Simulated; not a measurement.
Wanted: the native input for a run.

```
Task                : relaxation of cell and atoms
Functional          : PBE
Dispersion          : D3(BJ)
Potentials or basis : all-electron LAPW, scalar-relativistic
Basis error allowed : 0.002 eV/atom
k mesh              : 10 × 10 × 6
Occupations         : gaussian, width 0.1 eV
Spin                : collinear spin, random start
Starting moments    : [1.0, -0.29, 0.0] μB
```

Ti2O:

```
CELL_PARAMETERS angstrom
2.91940 0.00000 0.00000
-1.45970 2.52827 0.00000
0.00000 0.00000 4.71300
ATOMIC_POSITIONS crystal
Ti 0.33333 0.66667 0.72126
Ti 0.66667 0.33333 0.27874
O 0.00000 0.00000 0.00000
```

The input as run:

input.yaml

```yaml
crystal:
  lattice:
    - [2.9194, 0.0, 0.0]
    - [-1.4597, 2.5282745638, 0.0]
    - [0.0, 0.0, 4.713]
  atoms:
    - { symbol: Ti, position: [0.3333333333, 0.6666666667, 0.72126], spin: 1.0 }
    - { symbol: Ti, position: [0.6666666667, 0.3333333333, 0.27874], spin: -0.29 }
    - { symbol: O, position: [0.0, 0.0, 0.0] }
kpoints:
  mp_grid: { grid: [10, 10, 6] }
scf:
  occupations: { method: gaussian, width: 0.1 }
hamiltonian:
  xc: pbe
  dispersion: d3bj
  pseudopotentials: { kind: all_electron, lapw: { basis_error: 0.002 } }
magnetization:
  spin_polarized: true
output:
  forces: true
  stress: true
relax:
  f_tol: 0.02
  max_steps: 60
  cell: {}
```

Potentials or basis: all-electron LAPW, scalar-relativistic.

Launch:

```bash
$ dft run input.yaml --threads 2 --pin off --max-ram 5120MiB --backend cpu --events-out ev --progress --plain --runs-dir out
```

It gave:

| Item | Value |
| --- | --- |
| Relaxed volume | 11.88 Å³/atom |
| Relaxed cell | a = 2.940 Å, b = 2.940 Å, c = 4.760 Å, α = 90.00°, β = 90.00°, γ = 120.00° |
| Space group after relaxing (to 0.05 Å) | P-3m1 (No. 164) |
| Energy gained by relaxing | 22.9 meV/atom |
| Ionic steps | 6 |
| Pressure after relaxing | 0.0 GPa |
| Largest force after relaxing | 0.006 eV/Å |
| Net moment | 0.00 μB per cell |
| Absolute moment | 0.00 μB per cell |

Caveat: the starting moments weren't kept.

It took 4.1 min on 2 threads of Intel(R) Xeon(R) Platinum 8375C CPU @ 2.90GHz (Ice Lake), with other jobs on the host, peak memory 0.64 GiB.
